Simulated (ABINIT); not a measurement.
GeSe:

```xyz
2
Lattice="0.0000 2.8085 2.8085 2.8085 0.0000 2.8085 2.8085 2.8085 0.0000" Properties=species:S:1:pos:R:3 pbc="T T T"
Se    2.8085    2.8085    2.8085
Ge    0.0000    0.0000    0.0000
```

Measurements of this composition are mostly on another form, of space group No. 62.

- Program: ABINIT 10.8.3 (patched build)
- Task: single point
- Functional: PBE
- Potentials or basis: JTH PAW PBE v2.0
- Cutoff: 599 eV
- k mesh: 8 × 8 × 8
- Occupations: fermi-dirac, width 0.05 eV
- Spin: no spin polarisation

On this cell: pressure 1.2 GPa; largest force zero by symmetry; band gap on the k mesh 0.15 eV, direct.

The same run follows on a disturbed copy (atoms moved at random, drawn with an rms of 0.05 Å):

```xyz
2
Lattice="0.0000 2.8085 2.8085 2.8085 0.0000 2.8085 2.8085 2.8085 0.0000" Properties=species:S:1:pos:R:3 pbc="T T T"
Se    2.7673    2.8476    2.7831
Ge    0.0222   -0.0677   -0.0254
```

Q: What changes?

A: The energy moves by -4.0 meV/atom; pressure 1.5 GPa; largest force 0.089 eV/Å; band gap on the k mesh 0.18 eV, direct.

Forces in eV/Å, atoms in the order of the input:
```
Se  -0.043  0.078 -0.001
Ge   0.043 -0.078  0.001
```

Stress tensor (GPa, compression positive):
```
 1.46 -0.24  0.00
-0.24  1.66  0.00
 0.00  0.00  1.36
```

The energy falls, though the first cell shows no forces: that form is unstable against this distortion, unless noise or another electronic state is at work.

A k mesh can miss the band edges.

Time and hardware: of two timed runs behind this (PBE single point; inputs of 2 atoms), the shorter needed 15 s of wall time and the longer 1.8 min, on one thread of AMD EPYC 9R14 (Zen 4). Launch command: `abinit run.abi > log 2>&1`. The hosts were shared, so the times are rough.
